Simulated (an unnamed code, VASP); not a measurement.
# CoO2: VASP beside the unnamed code

File INCAR:

```
PREC = Accurate
ENCUT = 520
EDIFF = 1E-6
ISMEAR = 0
SIGMA = 0.1
LREAL = False
LASPH = True
NELM = 150
ALGO = Normal
ISIF = 2
LWAVE = False
LCHARG = False
ISPIN = 2
MAGMOM = 0.78 0.11 0.11
LORBIT = 11
LMAXMIX = 4
GGA = PE
NBANDS = 22
```

Contents of KPOINTS:

```
regular mesh
0
Gamma
  6 6 2
```

File POSCAR:

```
CoO2
1.0
    2.4118435599     -1.3875259353      0.0000000000
    2.4118435599      1.3875259353      0.0000000000
   -1.5885917933      0.0000000000      8.3478301002
Co O
1 2
Direct
    0.0000000000      0.0000000000      0.0000000000
    0.6299362400      0.6299362400      0.8878767600
    0.3700637600      0.3700637600      0.1121232400
```

Input for the unnamed code:

```yaml
crystal:
  lattice:
    - [2.4118435599, -1.3875259353, 0.0]
    - [2.4118435599, 1.3875259353, 0.0]
    - [-1.5885917933, 0.0, 8.3478301002]
  atoms:
    - { symbol: Co, position: [0.0, 0.0, 0.0], spin: 0.78 }
    - { symbol: O, position: [0.62993624, 0.62993624, 0.88787676], spin: 0.11 }
    - { symbol: O, position: [0.37006376, 0.37006376, 0.11212324], spin: 0.11 }
basis:
  ecutwfc: 420
kpoints:
  mp_grid: { grid: [6, 6, 2] }
hamiltonian:
  xc: pbe
scf:
  occupations: { method: gaussian, width: 0.1 }
  lower_state_search: "off"
output:
  forces: true
  stress: false
  eigenvalues: true
  populations: true
magnetization:
  spin_polarized: true
```

Alike in both runs: task single point; functional PBE; k mesh 6 × 6 × 2; occupations gaussian, width 0.1 eV; collinear spin.

```csv
,VASP,unnamed code
version,VASP 6.6.1,unnamed code
potentials or method,"VASP PAW PBE potentials, release 64 (Co, O)","scalar-relativistic, plane waves, PAW"
plane-wave cutoff (eV),520,420
valence electrons in the cell,21,29
```

The unnamed code gave:

| Property | Result |
| --- | --- |
| gap on the k mesh at the Fermi level (eV) | none |
| rms of the force components (eV/Å) | 0.139 |
| net moment per atom (μB) | 0.33 |
| size of the moment on the site where the two differ most (μB) | 0.71 |

Question: Estimate VASP's values.

Answer: gap on the k mesh at the Fermi level (eV): none; rms of the force components (eV/Å): 0.148; net moment per atom (μB): 0.33; size of the moment on the site where the two differ most (μB): 0.76.

Site moments also hang on the region over which each program counts them. Atom by atom the forces differ by 0.009 eV/Å (rms over components). A gap of «none» marks a metal or a gap that the smearing closes. With one functional, cell and mesh, what is left measures potentials, basis and numerics. The two sets of potentials don't hold the same shells in valence.

Caveats: the k mesh is coarse (spacing up to 0.44 Å⁻¹), so the values aren't converged; a cell with one magnetic atom can't hold antiferromagnetic order, which such compounds often take; semilocal functionals often make such compounds metallic where correlation or magnetic order opens a gap, which also shifts bond lengths. With open d or f shells a metallic result of PBE can be an artefact of self-interaction; +U or a hybrid may open a gap.

Cost of the runs:

|  | VASP | unnamed code |
| --- | --- | --- |
| wall time | not given | 11 s |
| run on | 1 core | 1 thread |
| processor | Intel Xeon 6975P-C (Granite Rapids) | not recorded |
| launch command | `mpirun -np 1 vasp_std > vasp.out` | `dft run input.yaml --threads 1 --pin off --max-ram 1331MiB --backend cpu --events-out ev --progress --plain --runs-dir out` |

Each run was timed once on a shared host, so it is rough. A time includes anything else that the run computed. The unnamed code was a development build.
